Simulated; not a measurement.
**A family in space group Fm-3m**

The calculation used DFT, PBE, all-electron LAPW, scalar-relativistic.

All cells have space group Fm-3m and are held fixed (conventional cell and sites). Prototypes and MP cells are computed structures that needn't be known or stable phases of these compounds. Gaps are the smallest over the k mesh and a high-symmetry path; Bader charges come from PAW runs of the same cells. Semilocal functionals give too small gaps and can close them; gaps under 0.4 eV may also close off the mesh.

Spin–orbit coupling is left out, though it moves levels of the heavy atoms by tenths of an eV or more.

RbCl: a = 6.55 Å, b = 6.55 Å, c = 6.55 Å; Rb 4a (0.000 0.000 0.000), Cl 4b (0.500 0.000 0.000); 6×6×6 mesh, smearing 0.03 eV, COD 8103714, reported, may be off
NaCl: a = 5.66 Å, b = 5.66 Å, c = 5.66 Å; Na 4a (0.000 0.000 0.000), Cl 4b (0.500 0.000 0.000); 7×7×7 mesh, smearing 0.03 eV, COD 4320809, measured, may be off
KCl: a = 6.31 Å, b = 6.31 Å, c = 6.31 Å; K 4a (0.000 0.000 0.000), Cl 4b (0.500 0.000 0.000); 7×7×7 mesh, smearing 0.03 eV, COD 9003114, measured
AgCl: a = 5.61 Å, b = 5.61 Å, c = 5.61 Å; Ag 4a (0.000 0.000 0.000), Cl 4b (0.500 0.000 0.000); 12×12×12 mesh, smearing 0.08 eV, rocksalt type, relaxed by us
CsCl: a = 7.02 Å, b = 7.02 Å, c = 7.02 Å; Cs 4a (0.000 0.000 0.000), Cl 4b (0.500 0.000 0.000); 6×6×6 mesh, smearing 0.02 eV, COD 9008620, reported
TlCl: a = 6.53 Å, b = 6.53 Å, c = 6.53 Å; Tl 4a (0.000 0.000 0.000), Cl 4b (0.500 0.000 0.000); 12×12×12 mesh, smearing 0.05 eV, rocksalt type, relaxed by us

```csv
compound,P (GPa),gap (eV),Bader charges (e)
RbCl,1.2,5.05,"Rb +0.84, Cl -0.84"
NaCl,0.4,5.06,"Na +0.87, Cl -0.87"
KCl,0.6,5.16,–
CsCl,0.3,4.91,"Cs +0.84, Cl -0.84"
TlCl,0.0,2.56,"Tl +0.72, Cl -0.72"
```

Question: Predict the row of AgCl (its pressure aside) (no spin polarisation).

Answer: Gap (eV): 0.92, Bader charges (e): Ag +0.58, Cl -0.58.

Time and hardware: 11 timed runs behind this (inputs of 2 atoms) took 4.9 to 23 s of wall time each (median 9.9 s), on one thread of Arm Neoverse V1 (where recorded). Launch command of the longest: `dft run input.yaml --threads 1 --pin off --max-ram 2048MiB --backend cpu --events-out ev --progress --plain --runs-dir out`. Some hosts were shared, so the times are rough. The program was a development build.
